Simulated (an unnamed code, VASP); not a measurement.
# GaN in two plane-wave programs, part 2 of 3

Aim: how closely do two programs agree when they are given the same cell, functional and k mesh? The cell is taken from a series of runs on this material, whose earlier steps may have relaxed, scaled, displaced or heated it; both programs get it as it stands.

VASP 6.6.1 and the unnamed code.

So far. Step 3 (VASP: single point, r2SCAN, spin-orbit coupling, pair 1): The run ends at a pressure of 7.86 GPa, with forces up to 0.011 eV/Å.

## 4. Side by side

Known differences besides the potentials themselves: spin-orbit coupling enters by fully relativistic files in the unnamed code and inside the spheres in VASP; VASP keeps PBE cores, the unnamed code makes them for the functional; the cutoff is 600 eV in the unnamed code and 580 eV in VASP. Total energies have different zeros and are not compared.

Both answers:

| quantity | unnamed code | VASP | difference |
| --- | --- | --- | --- |
| gap on the k mesh (eV) | 2.281 | 2.269 | +0.012 |

A gap on the mesh is an upper bound, since the band edges may lie between its points.

## 5. VASP: single point, r2SCAN, spin-orbit coupling, pair 2

A single point takes one fixed geometry, so differences don't come from the geometry; what else differs is listed under the comparison. The cell compared in this pair holds 22.22 Å³, against 22.04 Å³ for the pair before.

INCAR

```
SYSTEM = GaN
PREC = Accurate
ENCUT = 580
EDIFF = 1E-06
NELM = 200
ISMEAR = 0
SIGMA = 0.01
LREAL = .FALSE.
ALGO = Normal
METAGGA = R2SCAN
LASPH = .TRUE.
LNONCOLLINEAR = .TRUE.
MAGMOM = 0 0 0 0 0 0
NBANDS = 30
GGA_COMPAT = .FALSE.
LSORBIT = .TRUE.
LORBIT = 11
LWAVE = .FALSE.
LCHARG = .FALSE.
ISIF = 2
EFERMI = MIDGAP
LMIXTAU = .TRUE.
KPAR = 2
```

POSCAR

```
GaN
1.0
    0.0324326667      2.2475776816      2.2475776816
    2.2475776816      0.0324326667      2.2475776816
    2.2475776816      2.2475776816      0.0324326667
Ga N
1 1
Direct
    0.0011126466      0.0011126466      0.0011126466
    0.2488873534      0.2488873534      0.2488873534
```

KPOINTS

```
Automatic mesh
0
Gamma
8 8 8
0 0 0
```

PAW data sets: Ga_d and N (PBE family, release 64).

The run is started by

```
$ mpirun -np 2 vasp_ncl
```

Numbers of over 12 decimals in the logs are rounded to 6 here.

What it wrote:

```text
[banner, memory and clock lines left out]
running    2 mpi-ranks, on    1 nodes
[...]
[... a notice as in an earlier step ...]

 LDA part: xc-table for (None), standard interpolation
 POSCAR, INCAR and KPOINTS ok, starting setup
[...]
entering main loop
       N       E                     dE             d eps       ncg     rms          rms(c)
DAV:   1     0.140281956218E+03    0.14028E+03   -0.92450E+03  8878   0.244E+03
DAV:   2    -0.574198383667E+01   -0.14602E+03   -0.13459E+03  7360   0.528E+02
DAV:   3    -0.261137457429E+02   -0.20372E+02   -0.20010E+02  8234   0.142E+02
DAV:   4    -0.268185677081E+02   -0.70482E+00   -0.70338E+00  8166   0.291E+01
[...]
DAV:  18    -0.218827064318E+02   -0.96828E-05   -0.36240E-06  7632   0.205E-02    0.320E-03
DAV:  19    -0.218827081808E+02   -0.17491E-05   -0.53322E-07  6068   0.155E-02    0.123E-03
DAV:  20    -0.218827085818E+02   -0.40098E-06   -0.25937E-07  4290   0.650E-03
   1 F= -.21882709E+02 E0= -.21882709E+02  d E =0.000000E+00  mag=    -0.0000     0.0000     0.0000
```

Parts of OUTCAR (step 5):

```text
  Total        0.8475043      0.8475043      0.8475043     -0.3399893     -0.3399893     -0.3399893
  in kB       61.1197048     61.1197048     61.1197048    -24.5191033    -24.5191033    -24.5191033
  external PRESSURE =      61.1197048 kB  Pullay stress =       0.0000000 kB

 POSITION                                       TOTAL-FORCE (eV/Angst)
 -----------------------------------------------------------------------------------
      0.00504      0.00504      0.00504         0.004361      0.004361      0.004361
      1.12686      1.12686      1.12686        -0.004361     -0.004361     -0.004361
 -----------------------------------------------------------------------------------
    total drift:                               -0.000025     -0.000025     -0.000025

  FREE ENERGIE OF THE ION-ELECTRON SYSTEM (eV)
  ---------------------------------------------------
  free  energy   TOTEN  =       -21.8827085818 eV

  energy  without entropy=      -21.8827085818  energy(sigma->0) =      -21.88270858

 magnetization (x)
# of ion       s       p       d       tot
------------------------------------------
    1        0.000   0.000  -0.000   0.000
    2        0.000   0.000   0.000   0.000
--------------------------------------------------
tot          0.000   0.000  -0.000   0.000

 magnetization (y)
# of ion       s       p       d       tot
------------------------------------------
    1        0.000   0.000   0.000   0.000
    2        0.000   0.000   0.000   0.000
--------------------------------------------------
tot          0.000   0.000   0.000   0.000

 magnetization (z)
# of ion       s       p       d       tot
------------------------------------------
    1        0.000   0.000  -0.000  -0.000
    2        0.000   0.000   0.000   0.000
--------------------------------------------------
tot          0.000   0.000  -0.000  -0.000

[... 1 part as in an earlier step ...]

[... 2 further parts left out ...]
[key lines of the parts left out:]
E-fermi :   6.5249
```

The run ends at a pressure of 6.11 GPa, with forces up to 0.0076 eV/Å.

## 6. The unnamed code: single point, r2SCAN, spin-orbit coupling, pair 2

The same cell, functional, mesh and smearing now go to the unnamed code.

The cell is taken from a series of runs on this material, whose earlier steps may have relaxed, scaled, displaced or heated it; both programs get it as it stands.

input.yaml

```yaml
crystal:
  lattice:
    - [0.0324326667, 2.2475776816, 2.2475776816]
    - [2.2475776816, 0.0324326667, 2.2475776816]
    - [2.2475776816, 2.2475776816, 0.0324326667]
  atoms:
    - { symbol: Ga, position: [0.0011126466, 0.0011126466, 0.0011126466] }
    - { symbol: "N", position: [0.2488873534, 0.2488873534, 0.2488873534] }
kpoints:
  mp_grid: { grid: [8, 8, 8] }
hamiltonian:
  xc: r2scan
  pseudopotentials: { kind: paw_fr, paw: { folder: soft_1 } }
scf:
  occupations: { method: gaussian, width: 0.01 }
  n_extra_bands: 16
output:
  eigenvalues: true
  eigenstates:
    kpoints:
      - [0.0, 0.0, 0.0]
      - [4.1295e-05, 0.002861705, 0.002861705]
      - [0.002861705, 4.1295e-05, 0.002861705]
      - [0.002861705, 0.002861705, 4.1295e-05]
      - [0.002052731, 0.002052731, 0.004047062]
      - [-0.001994331, 0.001994331, 0.0]
      - [0.002052731, 0.004047062, 0.002052731]
      - [-0.001994331, 0.0, 0.001994331]
      - [0.004047062, 0.002052731, 0.002052731]
      - [0.0, -0.001994331, 0.001994331]
      - [0.003328253, 0.003328253, 0.003328253]
      - [2.3841e-05, 2.3841e-05, 0.003280571]
      - [2.3841e-05, 0.003280571, 2.3841e-05]
      - [0.003280571, 2.3841e-05, 2.3841e-05]
      - [-4.1295e-05, -0.002861705, -0.002861705]
      - [-0.002861705, -4.1295e-05, -0.002861705]
      - [-0.002861705, -0.002861705, -4.1295e-05]
      - [-0.002052731, -0.002052731, -0.004047062]
      - [0.001994331, -0.001994331, 0.0]
      - [-0.002052731, -0.004047062, -0.002052731]
      - [0.001994331, 0.0, -0.001994331]
      - [-0.004047062, -0.002052731, -0.002052731]
      - [0.0, 0.001994331, -0.001994331]
      - [-0.003328253, -0.003328253, -0.003328253]
      - [-2.3841e-05, -2.3841e-05, -0.003280571]
      - [-2.3841e-05, -0.003280571, -2.3841e-05]
      - [-0.003280571, -2.3841e-05, -2.3841e-05]
      - [0.000154855, 0.010731393, 0.010731393]
      - [0.010731393, 0.000154855, 0.010731393]
      - [0.010731393, 0.010731393, 0.000154855]
      - [0.007697739, 0.007697739, 0.015176481]
      - [-0.007478742, 0.007478742, 0.0]
      - [0.007697739, 0.015176481, 0.007697739]
      - [-0.007478742, 0.0, 0.007478742]
      - [0.015176481, 0.007697739, 0.007697739]
      - [0.0, -0.007478742, 0.007478742]
      - [0.012480951, 0.012480951, 0.012480951]
      - [8.9405e-05, 8.9405e-05, 0.01230214]
      - [8.9405e-05, 0.01230214, 8.9405e-05]
      - [0.01230214, 8.9405e-05, 8.9405e-05]
      - [-0.000154855, -0.010731393, -0.010731393]
      - [-0.010731393, -0.000154855, -0.010731393]
      - [-0.010731393, -0.010731393, -0.000154855]
      - [-0.007697739, -0.007697739, -0.015176481]
      - [0.007478742, -0.007478742, 0.0]
      - [-0.007697739, -0.015176481, -0.007697739]
      - [0.007478742, 0.0, -0.007478742]
      - [-0.015176481, -0.007697739, -0.007697739]
      - [0.0, 0.007478742, -0.007478742]
      - [-0.012480951, -0.012480951, -0.012480951]
      - [-8.9405e-05, -8.9405e-05, -0.01230214]
      - [-8.9405e-05, -0.01230214, -8.9405e-05]
      - [-0.01230214, -8.9405e-05, -8.9405e-05]
      - [0.0, 0.0, 0.0]
      - [4.1295e-05, 0.002861705, 0.002861705]
      - [0.002861705, 4.1295e-05, 0.002861705]
      - [0.002861705, 0.002861705, 4.1295e-05]
      - [0.002052731, 0.002052731, 0.004047062]
      - [-0.001994331, 0.001994331, 0.0]
      - [0.002052731, 0.004047062, 0.002052731]
      - [-0.001994331, 0.0, 0.001994331]
      - [0.004047062, 0.002052731, 0.002052731]
      - [0.0, -0.001994331, 0.001994331]
      - [0.003328253, 0.003328253, 0.003328253]
      - [2.3841e-05, 2.3841e-05, 0.003280571]
      - [2.3841e-05, 0.003280571, 2.3841e-05]
      - [0.003280571, 2.3841e-05, 2.3841e-05]
      - [-4.1295e-05, -0.002861705, -0.002861705]
      - [-0.002861705, -4.1295e-05, -0.002861705]
      - [-0.002861705, -0.002861705, -4.1295e-05]
      - [-0.002052731, -0.002052731, -0.004047062]
      - [0.001994331, -0.001994331, 0.0]
      - [-0.002052731, -0.004047062, -0.002052731]
      - [0.001994331, 0.0, -0.001994331]
      - [-0.004047062, -0.002052731, -0.002052731]
      - [0.0, 0.001994331, -0.001994331]
      - [-0.003328253, -0.003328253, -0.003328253]
      - [-2.3841e-05, -2.3841e-05, -0.003280571]
      - [-2.3841e-05, -0.003280571, -2.3841e-05]
      - [-0.003280571, -2.3841e-05, -2.3841e-05]
      - [0.000154855, 0.010731393, 0.010731393]
      - [0.010731393, 0.000154855, 0.010731393]
      - [0.010731393, 0.010731393, 0.000154855]
      - [0.007697739, 0.007697739, 0.015176481]
      - [-0.007478742, 0.007478742, 0.0]
      - [0.007697739, 0.015176481, 0.007697739]
      - [-0.007478742, 0.0, 0.007478742]
      - [0.015176481, 0.007697739, 0.007697739]
      - [0.0, -0.007478742, 0.007478742]
      - [0.012480951, 0.012480951, 0.012480951]
      - [8.9405e-05, 8.9405e-05, 0.01230214]
      - [8.9405e-05, 0.01230214, 8.9405e-05]
      - [0.01230214, 8.9405e-05, 8.9405e-05]
      - [-0.000154855, -0.010731393, -0.010731393]
      - [-0.010731393, -0.000154855, -0.010731393]
      - [-0.010731393, -0.010731393, -0.000154855]
      - [-0.007697739, -0.007697739, -0.015176481]
      - [0.007478742, -0.007478742, 0.0]
      - [-0.007697739, -0.015176481, -0.007697739]
      - [0.007478742, 0.0, -0.007478742]
      - [-0.015176481, -0.007697739, -0.007697739]
      - [0.0, 0.007478742, -0.007478742]
      - [-0.012480951, -0.012480951, -0.012480951]
      - [-8.9405e-05, -8.9405e-05, -0.01230214]
      - [-8.9405e-05, -0.01230214, -8.9405e-05]
      - [-0.01230214, -8.9405e-05, -8.9405e-05]
basis:
  ecutwfc: 600.0
magnetization:
  noncollinear: true
  spin_orbit: true
checkpoint:
  read: start.run
  write: ck
  compress: false
  write_wavefunctions: false
  write_every: 100000
```

The run is started by

```
$ dft run input.yaml --threads 4 --pin off --max-ram 9216MiB --backend cpu --events-out ev --progress --plain --runs-dir out
```

What it wrote:

```text
[...]
Crystal: 2 atoms, lattice volume = 22.216 Å³
Basis set: ecut = 600 eV, 737 PW (Γ), exchange–correlation on 108×108×108 points (64 copies of the dense FFT grid, shifted against one another)
Bands: 34, of which v1, the nominal top of the filled ones, is band 18 counted from 1 (17 counted from 0)
Symmetry: 6 space group operations + 6 with time reversal
[...]
k-point 0: bands = [... 14 lower, 9.8673, 9.8673, 9.8737, 9.8737, 12.1333, 12.1333, 20.6639, 20.6639, ... 12 higher]
  k-point 1: bands = [... 14 lower, 9.5564, 9.5593, 9.6913, 9.6961, 13.2597, 13.2622, 20.3764, 20.3814, ... 12 higher]
  k-point 2: bands = [... 14 lower, 9.1686, 9.1731, 9.2978, 9.3048, 14.5177, 14.5198, 19.5306, 19.5308, ... 12 higher]
  k-point 64: bands = [... 14 lower, 8.8744, 8.8744, 8.8978, 8.8978, 15.4313, 15.4313, 19.3446, 19.3446, ... 12 higher]
[key lines of the parts left out:]
SCF converged after 2 iterations
Magnetization: |M| = 0.0000 μB,  M = (+0.0000, +0.0000, +0.0000) μB
Free energy (F): -4173.868963 eV
Fermi energy:    11.003510 eV
```

Wall time 13 s (4 threads of Intel Xeon at 2.70GHz, shared host); peak memory 0.62 GiB.

## 7. Side by side

Compared:

| quantity | unnamed code | VASP | difference |
| --- | --- | --- | --- |
| gap on the k mesh (eV) | 2.260 | 2.248 | +0.012 |

A gap on the mesh is an upper bound, since the band edges may lie between its points.

## 8. VASP: single point, r2SCAN, spin-orbit coupling, pair 3

With cell and atoms fixed, the geometry can't cause a difference; cores, projectors, grids and the points listed under the comparison can. The cell compared in this pair holds 22.39 Å³, against 22.22 Å³ for the pair before.

INCAR is that of step 5.

POSCAR

```
GaN
1.0
    0.0215740799      2.2479634857      2.2479634857
    2.2479634857      0.0215740799      2.2479634857
    2.2479634857      2.2479634857      0.0215740799
Ga N
1 1
Direct
    0.0007303822      0.0007303822      0.0007303822
    0.2492696178      0.2492696178      0.2492696178
```

KPOINTS is that of step 5.

The run is started by

```
$ mpirun -np 2 vasp_ncl
```

What it wrote:

```text
[... set-up lines as in an earlier step ...]
 entering main loop
       N       E                     dE             d eps       ncg     rms          rms(c)
DAV:   1     0.141379850000E+03    0.14138E+03   -0.93119E+03  8750   0.243E+03
DAV:   2    -0.561790616478E+01   -0.14700E+03   -0.13536E+03  7386   0.526E+02
DAV:   3    -0.261093453691E+02   -0.20491E+02   -0.20121E+02  8230   0.142E+02
DAV:   4    -0.268188681553E+02   -0.70952E+00   -0.70798E+00  8186   0.289E+01
[...]
DAV:  18    -0.218926548873E+02   -0.92477E-05   -0.37049E-06  7710   0.209E-02    0.340E-03
DAV:  19    -0.218926569133E+02   -0.20260E-05   -0.55871E-07  6074   0.167E-02    0.151E-03
DAV:  20    -0.218926573709E+02   -0.45764E-06   -0.29267E-07  4370   0.658E-03
   1 F= -.21892657E+02 E0= -.21892657E+02  d E =0.000000E+00  mag=    -0.0000     0.0000     0.0000
```

From OUTCAR (step 8):

```text
  Total        0.6180346      0.6180346      0.6180346     -0.2243117     -0.2243117     -0.2243117
  in kB       44.2204177     44.2204177     44.2204177    -16.0495165    -16.0495165    -16.0495165
  external PRESSURE =      44.2204177 kB  Pullay stress =       0.0000000 kB

 POSITION                                       TOTAL-FORCE (eV/Angst)
 -----------------------------------------------------------------------------------
      0.00330      0.00330      0.00330         0.002091      0.002091      0.002091
      1.12608      1.12608      1.12608        -0.002091     -0.002091     -0.002091
 -----------------------------------------------------------------------------------
    total drift:                               -0.000633     -0.000633     -0.000633

  FREE ENERGIE OF THE ION-ELECTRON SYSTEM (eV)
  ---------------------------------------------------
  free  energy   TOTEN  =       -21.8926573709 eV

  energy  without entropy=      -21.8926573709  energy(sigma->0) =      -21.89265737

 magnetization (y)
# of ion       s       p       d       tot
------------------------------------------
    1        0.000   0.000  -0.000  -0.000
    2        0.000   0.000   0.000   0.000
--------------------------------------------------
tot          0.000   0.000  -0.000   0.000

 magnetization (z)
# of ion       s       p       d       tot
------------------------------------------
    1        0.000   0.000   0.000   0.000
    2        0.000   0.000   0.000   0.000
--------------------------------------------------
tot          0.000   0.000   0.000   0.000

[... 2 parts as in an earlier step ...]

[... 2 further parts left out ...]
[key lines of the parts left out:]
E-fermi :   6.4048
```

The run ends at a pressure of 4.42 GPa, with forces up to 0.0036 eV/Å.

(Part 2 of 3 ends here.)

[Lines on the potential files, build, host, timing and source positions are cut from VASP's logs without a mark.]

[Logs are printed without paths, hosts, clocks, repeated set-up lines and the standing remarks that a program may print on its own settings, such as how far it seeks lower states.]

[Hosts, paths, dates, database ids (printed as entryN), source tags and the programs' standing remarks are cut or masked in the printed files.]

[VASP runs that did not converge can be left out without a line of their own.]
